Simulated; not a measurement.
**⁹¹Zr NMR of the central transition in ZrO2**

Cell: a Materials Project structure (computed, not necessarily an observed phase).

```cif
data_ZrO2
_symmetry_space_group_name_H-M 'Pca2_1'
_symmetry_Int_Tables_number 29
_cell_length_a 5.2834
_cell_length_b 5.0747
_cell_length_c 5.1011
_cell_angle_alpha 90.000
_cell_angle_beta 90.000
_cell_angle_gamma 90.000
loop_
_atom_site_label
_atom_site_type_symbol
_atom_site_symmetry_multiplicity
_atom_site_Wyckoff_symbol
_atom_site_fract_x
_atom_site_fract_y
_atom_site_fract_z
Zr Zr 4 a 0.0303 0.7335 0.7491
O5 O 4 a 0.2299 0.4633 0.5008
O6 O 4 a 0.3650 0.9326 0.6061
```

One atom of each set is listed.

The numbers come from a DFT calculation (r2SCAN, plane waves and PAW, scalar-relativistic, 500 eV cutoff, Γ-centred 4×4×4 k-points, Fermi–Dirac smearing 0.02 eV).

⁹¹Zr has I = 5/2 and Q = -176.0 mb (Pyykkö 2018); at 35.2 T its Larmor frequency is ν₀ = 139.9 MHz. Only the quadrupole interaction is simulated: positions count from each site's isotropic chemical shift, and shift anisotropy, dipolar and J coupling are left out.

Question: Simulate the second-order pattern (static powder, Gaussian broadening 7 kHz) of site Zr (7 O at 2.04–2.27 Å).

Answer: The calculation gives C_Q = 17.5 MHz and η = 0.86, so ν_Q = 2.62 MHz and the centre of gravity lies at -117 ppm (-16.3 kHz).

(offset (kHz), height): (-89.0, 0), (-85.5, 2), (-82.0, 11), (-78.5, 24), (-74.9, 30), (-71.4, 31), (-67.9, 32), (-64.3, 33), (-60.8, 34), (-57.3, 35), (-53.8, 36), (-50.2, 38), (-46.7, 39), (-43.2, 41), (-39.6, 43), (-36.1, 45), (-32.6, 47), (-29.1, 50), (-25.5, 53), (-22.0, 57), (-18.5, 62), (-14.9, 69), (-11.4, 80), (-7.9, 93), (-4.4, 98), (-0.8, 96), (2.7, 100), (6.2, 98), (9.7, 77), (13.3, 52), (16.8, 39), (20.3, 34), (23.9, 31), (27.4, 30), (30.9, 28), (34.4, 26), (38.0, 21), (41.5, 10), (45.0, 2), (48.6, 0)

Without spin–orbit coupling (the program notes it for Zr) the gradients can shift by some per cent, and by up to a factor of two, as the program warns.

Hardware: 1 thread of Arm Neoverse V1 (aarch64; 8 cores open to the job, memory cap 2.5 GiB, no GPU), a shared host with a load of 0.6 a core. Wall time 62 s, CPU time 62 s, peak memory 0.67 GiB.
